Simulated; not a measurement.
The system is BaAs2Rh2.

```
Ba Rh As
1.0
    -2.03061    2.03061    6.53015
     2.03061   -2.03061    6.53015
     2.03061    2.03061   -6.53015
Ba Rh As
1 2 2
Cartesian
  0.0000 0.0000 0.0000
  2.0306 0.0000 3.2651
  0.0000 2.0306 3.2651
  0.0000 0.0000 8.4270
  0.0000 0.0000 4.6333
```

The cell is a database's computed one.

- Program: an electronic-structure code
- Task: relaxation of cell and atoms
- Functional: PBEsol
- Dispersion: D3(BJ)
- Potentials or basis: built-in PAW
- Cutoff: 420 eV (not typed: the program's choice for these potentials)
- k mesh: 9 × 9 × 9
- Occupations: fermi-dirac, width 0.05 eV
- Spin: no spin polarisation

At the start: volume 21.54 Å³/atom.

Question: Where does the relaxation end?

Answer: It ends after 6 steps and the volume is 19.77 Å³/atom (-8.2 %); space group I4/mmm (No. 139, to 0.05 Å).

Step by step:
```
step  energy change (eV)  largest force (eV/Å)  volume (Å³)
   1              0.0000                0.0463       107.71
   2             -0.1402                0.4453        95.18
   3             -0.1984                0.0558        99.62
   4             -0.2006                0.0013        98.93
   5             -0.2006                0.0013        98.84
   6             -0.1987                0.0009        98.84
```

Final structure:
```
Ba Rh As
1.0
    -1.98755    1.98755    6.25500
     1.98755   -1.98755    6.25500
     1.98755    1.98755   -6.25500
Ba Rh As
1 2 2
Direct
  0.00000 0.00000 0.00000
  0.25000 0.75000 0.50000
  0.75000 0.25000 0.50000
  0.63942 0.63942 0.00000
  0.36058 0.36058 0.00000
```

Caveat: the plane-wave basis is chosen anew once the cell has moved, so the energies of steps on either side of that aren't comparable; pairwise dispersion overbinds metals, which lowers pressure and volume; the PAW data sets come from PBE, with cores solved anew for the run's functional, which leaves a small shift of forces and pressure.

Run time: the PBEsol+D3(BJ) cell relaxation behind this (5 atoms in its input) took 22 s of wall time on 2 threads of AMD EPYC 9R45 (Zen 5), with a peak memory of 0.7 GiB. Launch command: `dft run input.yaml --threads 2 --pin off --max-ram 5632MiB --backend cpu --events-out ev --progress --plain --runs-dir out`. The host was shared with other jobs. The program was a development build.
